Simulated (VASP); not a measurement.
Set up this calculation in VASP 6.6.1, as the native input.

```
Task                   : relaxation of cell and atoms
Functional             : LDA
Potentials or basis    : VASP PAW LDA potentials, release 64 (Ga_d, P)
Cutoff                 : 520 eV
k mesh                 : 9 × 9 × 6
Occupations            : gaussian, width 0.02 eV
Spin                   : no spin polarisation
Further INCAR settings : ALGO = Fast; EDIFF = 1e-07; IBRION = 2; EDIFFG = -0.002; NSW = 80; ISIF = 3
```

The structure of GaP lies in POSCAR:

```
GaP                                     
1.0
    3.8000142857      0.0000000000     -0.0000000000
   -1.9000071429      3.2909089117     -0.0000000000
   -0.0000000000      0.0000000000      6.2687173766
  Ga              P             
     2     2
Direct
     0.6666666699999979    0.3333333300000021    0.5001347275953322
     0.3333333300000021    0.6666666699999979    0.0001347275953323
     0.6666666699999979    0.3333333300000021    0.8738652724046629
     0.3333333300000021    0.6666666699999979    0.3738652724046631
```

Measurements of this composition are mostly on another form, of space group No. 216.

The input as run:

INCAR

```
PREC = Accurate
ENCUT = 520
EDIFF = 1E-7
ISMEAR = 0
SIGMA = 0.02
LREAL = False
LASPH = True
NELM = 60
ALGO = Fast
ISIF = 3
LWAVE = False
LCHARG = False
IBRION = 2
NSW = 80
EDIFFG = -0.002
```

KPOINTS

```
regular mesh
0
Gamma
  9 9 6
```

Potentials or basis: VASP PAW LDA potentials, release 64 (Ga_d, P).

Run with:

```bash
$ cat potpaw_LDA.64/Ga_d/POTCAR potpaw_LDA.64/P/POTCAR > POTCAR
$ mpirun -np 1 vasp_std > vasp.out
```

It gave:

| Quantity | Value |
| --- | --- |
| Relaxed volume | 19.60 Å³/atom |
| Relaxed cell | a = 3.800 Å, b = 3.800 Å, c = 6.269 Å, α = 90.00°, β = 90.00°, γ = 120.00° |
| Space group after relaxing (to 0.05 Å) | P6_3mc (No. 186) |
| Energy gained by relaxing | 0.0 meV/atom |
| Ionic steps | 4 |
| Pressure after relaxing | 0.0 GPa |
| Band gap on the k mesh | 1.30 eV, direct |

Caveat: an odd mesh through Γ misses points on the zone boundary, where band edges often lie.

Run time: 91 s on 1 thread of Intel(R) Xeon(R) 6975P-C (Granite Rapids), with other jobs on the host, peak memory 0.21 GiB.
